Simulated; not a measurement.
The calculation used DFT PBE, scalar-relativistic, plane waves, PAW. Settings: cutoff 420 eV, Γ-centred meshes spaced at most about 0.3 Å⁻¹, and about 0.25 Å⁻¹ or finer for metals (2π included), Gaussian smearing. No spin polarisation.

Temperature and zero-point effects are left out.

Two relaxed structures of HfTe2:

A.

Space group P-3m1 (No. 164). a = 3.976 Å, b = 3.976 Å, c = 7.196 Å, α = 90.00°, β = 90.00°, γ = 120.00°
```
atom  site  symmetry       x       y       z
  Hf    1a      -3m.  0.0000  0.0000  0.0000
  Te    2d       3m.  0.3333  0.6667  0.2463
```

B.

Space group P-6m2 (No. 187). a = 3.916 Å, b = 3.916 Å, c = 10.611 Å, α = 90.00°, β = 90.00°, γ = 120.00°
| atom | site | symmetry | x | y | z |
| --- | --- | --- | --- | --- | --- |
| Hf | 1f | -6m2 | 0.6667 | 0.3333 | 0.5000 |
| Te | 2g | 3m. | 0.0000 | 0.0000 | 0.6744 |

Question: Which would you expect to be lower, and how large is the difference?

Answer: A is lower, by 135 meV/atom. A has the cadmium iodide type, space group P-3m1 (No. 164), 32.8 Å³/atom and no gap on its mesh; B has space group P-6m2 (No. 187), 47.0 Å³/atom and a gap of 0.36 eV. Counting Te atoms around Hf (those within 1.25 times the shortest such distance or 1.15 times the sum of covalent radii, 1.27 where that leaves under three), A and B both have Hf 6. Origin: A, reached from a Materials Project cell, among other starts; B, invented. Checks on A: no imaginary mode on a 2×2×1 q mesh.

Weakly bound directions are ill-defined at this level, which has no dispersion term (P-3m1, P-6m2), and this can change margins and order among such cells. These runs have no spin–orbit coupling, which can matter for Hf and Te. Kohn–Sham gaps at this level usually fall short of measured ones. The missing spin–orbit coupling can work the other way here. Cells relaxed within their symmetry can be saddle points.
